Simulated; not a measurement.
ThAs under changes of volume

One of the cells (27.156 Å³/atom); the others are scaled copies at fixed shape and fractional positions:

```
CELL_PARAMETERS angstrom
0.00000 3.00578 3.00578
3.00578 0.00000 3.00578
3.00578 3.00578 0.00000
ATOMIC_POSITIONS crystal
Th 0.00000 0.00000 0.00000
As 0.50000 0.50000 0.50000
```

| Item | Value |
| --- | --- |
| Program | unnamed code |
| Functional | PBE |
| Potentials or basis | built-in PAW |
| Cutoff | 420 eV (not typed: the program's choice for these potentials) |
| k mesh | 8 × 8 × 8 |
| Occupations | fermi-dirac, width 0.05 eV |
| Spin | no spin polarisation |

```csv
volume (Å³/atom),energy over the lowest point (meV/atom),pressure (GPa)
25.559,32.48,6.9
26.091,13.87,4.4
26.624,3.31,2.1
27.156,0.00,0.0
27.689,3.21,-1.9
28.221,?,?
```

Task: What does the run at 28.221 Å³/atom give?

Result: Energy over the lowest point 12.29 meV/atom; pressure -3.5 GPa.

Worked out: A Birch-Murnaghan fit of order 3 (a polynomial in V^(-2/3)) to the other rows has its minimum at 27.15 Å³/atom with B0 = V·E''(V) = 100 GPa and B' = 4.4. It gives 12.26 meV/atom at 28.221 Å³/atom, against the run's 12.29, and -dE/dV = -3.5 GPa, against -3.5.

Energies are extrapolated to zero smearing.

Run times: 6 timed runs behind this (PBE single point; inputs of 2 atoms) needed 0.99 to 1.6 s of wall time each (median 1.2 s), on 2 threads of Arm Neoverse V1. Launch command: `dft run input.yaml --threads 2 --pin off --max-ram 5120MiB --backend cpu --events-out ev --progress --plain --runs-dir out`. The hosts were shared, and the program was a development build.
